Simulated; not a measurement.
Varying the input for CsCl

The reference input for the program (plane-wave DFT with PAW):

```yaml
crystal:
  lattice:
    - [0.0, 3.5065508129, 3.5065508129]
    - [3.5065508129, 0.0, 3.5065508129]
    - [3.5065508129, 3.5065508129, 0.0]
  atoms:
    - { symbol: Cs, position: [0.0, 0.0, 0.0] }
    - { symbol: Cl, position: [0.5, 0.5, 0.5] }
basis:
  ecutwfc: 420
kpoints:
  mp_grid: { grid: [4, 4, 4] }
hamiltonian:
  xc: pbe
scf:
  occupations: { method: gaussian, width: 0.1 }
output:
  forces: true
  stress: true
  eigenvalues: true
```

Command:

```bash
dft run input.yaml --threads 1 --pin off --max-ram 1331MiB --backend cpu --events-out ev --progress --plain --runs-dir out
```

The run converges in 6 SCF iterations on 8 irreducible k-points: pressure 0.36 GPa, gap on the sampled k-points 4.92 eV.

The inputs are trials, many of them unsound on purpose. Their numbers show the effect of the settings and aren't properties of the material. Each trial's input is given as a difference from the reference's; energies are extrapolated to zero smearing where there is one, and pressure is positive in compression.

Trial 1:

```diff
 crystal:
   lattice:
-    - [0.0, 3.5065508129, 3.5065508129]
-    - [3.5065508129, 0.0, 3.5065508129]
-    - [3.5065508129, 3.5065508129, 0.0]
+    - [0.0, 3.5018691641, 3.5018691641]
+    - [3.5018691641, 0.0, 3.5018691641]
+    - [3.5018691641, 3.5018691641, 0.0]
 basis:
-  ecutwfc: 420
+  ecutwfc: 280
+  precision: f64
 hamiltonian:
+  hubbard:
+    sites: [{ species: Cl, l: p, u_eff: 1.2 }]
+    projectors: ortho-atomic
+  pseudopotentials: { kind: nc, frozen_core: stored }
 scf:
-  occupations: { method: gaussian, width: 0.1 }
+  occupations: { method: fermi_dirac, width: "1000 K" }
+  max_iter: 20
```

How does this run end?

The program refuses the input:

```text
Error: inconsistent input (hamiltonian.pseudopotentials.frozen_core, hamiltonian.pseudopotentials.kind): the key says how the frozen core of a PAW file is taken — remove the key, or set kind: paw or paw_fr
```

Next try, with these keys changed back:

```diff
 hamiltonian:
-  pseudopotentials: { kind: nc, frozen_core: stored }
```

The run converges in 6 SCF iterations on 8 irreducible k-points: pressure 0.41 GPa, gap on the sampled k-points 5.40 eV. It warns that the cutoff lies under the recommended one, 420 eV for these potentials. Under a U the state reached may not be the lowest.

Trial 2:

```diff
 crystal:
   atoms:
-    - { symbol: Cs, position: [0.0, 0.0, 0.0] }
+    - { symbol: Cs, position: [0.0, 0.0, 0.0], spin: 1.0 }
 kpoints:
-  mp_grid: { grid: [4, 4, 4] }
+  mp_grid: { kspacing: 0.93 }
 scf:
+  lower_state_search: "off"
+  eigensolver: { kind: davidson }
+  max_iter: 94
 output:
+  populations: true
+magnetization:
+  spin_polarized: true
+  magnetic_field: [0, 0, 10]
```

What happens?

The program refuses the input:

```text
Error: inconsistent input (magnetization.magnetic_field, magnetization.spin_polarized): is a list, and a spin_polarized run has one axis for its moments and the field — type the one component along it in T, or set noncollinear: true in place of spin_polarized: true
```

Next try, with these keys changed back:

```diff
 crystal:
   atoms:
-    - { symbol: Cs, position: [0.0, 0.0, 0.0], spin: 1.0 }
+    - { symbol: Cs, position: [0.0, 0.0, 0.0] }
 scf:
-  lower_state_search: "off"
 output:
-  populations: true
-magnetization:
-  spin_polarized: true
-  magnetic_field: [0, 0, 10]
```

The run converges in 6 SCF iterations on 3 irreducible k-points: energy 9.75 meV per atom above the reference, pressure 0.45 GPa, gap on the sampled k-points 4.90 eV.

Trial 3:

```diff
 basis:
-  ecutwfc: 420
+  ecutwfc: 360
 scf:
-  occupations: { method: gaussian, width: 0.1 }
+  occupations: { method: fixed }
+  eigensolver: { real_solve: false }
+  convergence: { dr2_threshold: "1e-9 eV" }
+  max_iter: 70
```

What does the program give?

The run converges in 7 SCF iterations on 8 irreducible k-points: energy 0.40 meV per atom above the reference, pressure 0.36 GPa, gap on the sampled k-points 4.91 eV. It warns that the cutoff lies under the recommended one, 420 eV for these potentials; that the SCF threshold is loose for the stress.

Trial 4 (origin moved):

```diff
 crystal:
   atoms:
-    - { symbol: Cs, position: [0.0, 0.0, 0.0] }
-    - { symbol: Cl, position: [0.5, 0.5, 0.5] }
+    - { symbol: Cs, position: [0.619, 0.506, 0.166] }
+    - { symbol: Cl, position: [1.119, 1.006, 0.666] }
 basis:
+  xc_grid: 3
 scf:
-  occupations: { method: gaussian, width: 0.1 }
+  occupations: { method: fermi_dirac, width: "3000 K" }
+  max_iter: 30
+  convergence: { dr2_threshold: "1e-10 eV" }
 output:
+  dos: { method: smearing }
```

How does this run end?

The run converges in 6 SCF iterations on 8 irreducible k-points: energy 0.04 meV per atom above the reference, pressure 0.36 GPa, gap on the sampled k-points 4.91 eV.

Trial 5:

```diff
 crystal:
   atoms:
-    - { symbol: Cs, position: [0.0, 0.0, 0.0] }
+    - { symbol: Cs, position: [0.0, 0.0, 0.0], spin: -3.0 }
 basis:
+  precision: f64
 kpoints:
-  mp_grid: { grid: [4, 4, 4] }
+  mp_grid: { grid: [1, 1, 1] }
 scf:
-  occupations: { method: gaussian, width: 0.1 }
+  occupations: { method: cold, width: "0.005 Ry" }
+  lower_state_search: "off"
+  n_extra_bands: 3
 output:
+  populations: true
+magnetization:
+  spin_polarized: true
```

What does the program give?

The run converges in 12 SCF iterations on 1 irreducible k-point: energy 1.02 eV per atom above the reference, pressure 7.77 GPa, gap on the sampled k-points 4.28 eV, cell moment 0.00 μB. It warns that the bands leave little room for a larger moment; that the starting moments were lost; that the state wasn't tested for a lower one.

Trial 6:

```diff
 basis:
-  ecutwfc: 420
+  ecutwfc: 300
+  ecutrho_ratio: 4
 scf:
+  mixing: { beta: 0.042 }
+  initial_density: { chi_scale: 0, normalization: atom }
+  max_iter: 97
+accuracy: high
```

What does the program give?

The run converges in 9 SCF iterations on 8 irreducible k-points: energy 8.52 meV per atom above the reference, pressure 0.36 GPa, gap on the sampled k-points 4.91 eV. It warns that the cutoff lies under the recommended one, 420 eV for these potentials.

Wall time of the runs with 2 atoms in the input, where recorded: PBE+U single point, 2 s; PBE single point (6 runs), 2 to 3.9 s each. They ran on one thread (processor not recorded). The times give a sense of scale, and aren't a controlled comparison. The program was a development build.
